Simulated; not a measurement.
Bands of TlF

```
Tl F
1.0
     0.00000    2.74750    3.04000
     2.59000    0.00000    3.04000
     2.59000    2.74750    0.00000
Tl F
1 1
Direct
  0.00000 0.00000 0.00000
  0.50000 0.50000 0.50000
```

Atom numbers follow the list: Tl1, F2.

The cell comes from COD entry 1010462, which wasn't checked; take it as a given geometry. It is an old determination, and later ones may differ.

Spin–orbit coupling is left out, though it moves levels of the heavy atoms by tenths of an eV or more.

The calculation used DFT, PBE, all-electron LAPW, scalar-relativistic.

The runs use a Γ-centred 9×9×9 k mesh, Fermi–Dirac smearing of 0.01 eV, basis error target 1 meV/atom, no spin polarisation.

Points in fractions of the reciprocal vectors of this cell: Γ (0, 0, 0), Y (0.5, 0, 0.5), C0 (0.5, 0.209, 0.709), A0 (0.5, 0.791, 0.291), Z (0.5, 0.5, 0), B0 (0.827, 0.5, 0.327), D0 (0.173, 0.5, 0.673), T (0, 0.5, 0.5), G0 (0.212, 0.712, 0.5). The path joins them by straight lines in the order Γ–Y–C0–A0–Z–B0–D0–T–G0; legs that retrace an earlier one aren't tabulated. Energies are in eV from the top of the valence band.

Task: Metal or insulator at this level of theory?

Result: An insulator or semiconductor: gap 1.93 eV, direct, on the line C0 (0.5, 0.209, 0.709)–A0 (0.5, 0.791, 0.291).

Task: Tabulate bands 18 to 24, counted from the lowest band of the run, along the path.

Result: 
| k (1/Å) | point | band 18 | band 19 | band 20 | band 21 | band 22 | band 23 | band 24 |
| --- | --- | --- | --- | --- | --- | --- | --- | --- |
| 0.00 | Γ | -4.99 | -3.00 | -2.79 | -2.61 | 8.65 | 9.93 | 10.77 |
| 0.29 |  | -5.08 | -3.05 | -2.62 | -2.27 | 7.98 | 8.06 | 9.60 |
| 0.57 |  | -4.98 | -3.20 | -2.68 | -1.52 | 5.38 | 7.19 | 8.32 |
| 0.86 |  | -4.45 | -3.38 | -2.77 | -1.76 | 4.12 | 6.68 | 7.60 |
| 1.14 | Y | -3.87 | -3.47 | -2.81 | -2.49 | 3.97 | 6.52 | 7.38 |
| 1.27 |  | -3.84 | -3.68 | -2.83 | -2.18 | 4.00 | 6.15 | 7.20 |
| 1.40 |  | -4.00 | -3.74 | -2.87 | -1.59 | 4.10 | 5.47 | 6.77 |
| 1.52 |  | -4.24 | -3.61 | -2.95 | -1.00 | 4.28 | 4.80 | 6.26 |
| 1.65 | C0 | -4.37 | -3.45 | -3.06 | -0.59 | 4.25 | 4.56 | 5.92 |
| 2.04 |  | -4.98 | -2.91 | -2.72 | -0.27 | 2.90 | 5.21 | 7.31 |
| 2.43 |  | -5.32 | -2.55 | -2.42 | 0.00 | 1.93 | 6.55 | 8.18 |
| 2.82 |  | -4.98 | -2.91 | -2.72 | -0.27 | 2.90 | 5.21 | 7.31 |
| 3.21 | A0 | -4.37 | -3.45 | -3.06 | -0.59 | 4.25 | 4.56 | 5.92 |
| 3.38 |  | -4.39 | -3.26 | -3.25 | -0.61 | 3.68 | 5.14 | 6.03 |
| 3.56 |  | -4.19 | -3.48 | -3.09 | -1.27 | 3.33 | 5.95 | 6.77 |
| 3.73 |  | -3.77 | -3.65 | -3.00 | -2.19 | 3.14 | 6.95 | 7.65 |
| 3.91 | Z | -3.72 | -3.24 | -2.97 | -2.91 | 3.09 | 7.66 | 8.05 |
| 4.10 |  | -3.65 | -3.55 | -3.27 | -2.16 | 3.16 | 7.21 | 7.28 |
| 4.28 |  | -3.92 | -3.49 | -3.38 | -1.39 | 3.39 | 6.28 | 6.31 |
| 4.47 |  | -4.05 | -3.54 | -3.28 | -0.95 | 3.83 | 5.50 | 5.69 |
| 4.66 | B0 | -3.95 | -3.73 | -3.10 | -1.15 | 4.50 | 4.98 | 5.75 |
| 5.07 |  | -4.92 | -2.95 | -2.74 | -0.50 | 3.00 | 5.48 | 7.09 |
| 5.47 |  | -5.32 | -2.55 | -2.42 | 0.00 | 1.93 | 6.55 | 8.18 |
| 5.88 |  | -4.92 | -2.95 | -2.74 | -0.50 | 3.00 | 5.48 | 7.09 |
| 6.29 | D0 | -3.95 | -3.73 | -3.10 | -1.15 | 4.50 | 4.98 | 5.75 |
| 6.39 |  | -3.82 | -3.82 | -3.03 | -1.47 | 4.80 | 4.96 | 6.01 |
| 6.49 |  | -3.90 | -3.64 | -2.98 | -1.83 | 4.67 | 5.45 | 6.30 |
| 6.59 |  | -3.94 | -3.44 | -2.95 | -2.16 | 4.60 | 5.92 | 6.52 |
| 6.69 | T | -3.96 | -3.34 | -2.94 | -2.31 | 4.57 | 6.14 | 6.61 |
| 6.80 |  | -3.94 | -3.35 | -3.04 | -2.17 | 4.61 | 6.05 | 6.35 |
| 6.90 |  | -3.90 | -3.39 | -3.22 | -1.90 | 4.71 | 5.82 | 5.86 |
| 7.01 |  | -3.84 | -3.45 | -3.36 | -1.64 | 4.88 | 5.38 | 5.58 |
| 7.12 | G0 | -3.76 | -3.53 | -3.44 | -1.47 | 4.96 | 5.12 | 5.42 |

Kohn–Sham gaps of semilocal functionals usually fall short of measured ones.

Run time: the run behind this (2 atoms in its input) needed 46 s (wall time) on one thread (processor not recorded). The program was a development build.
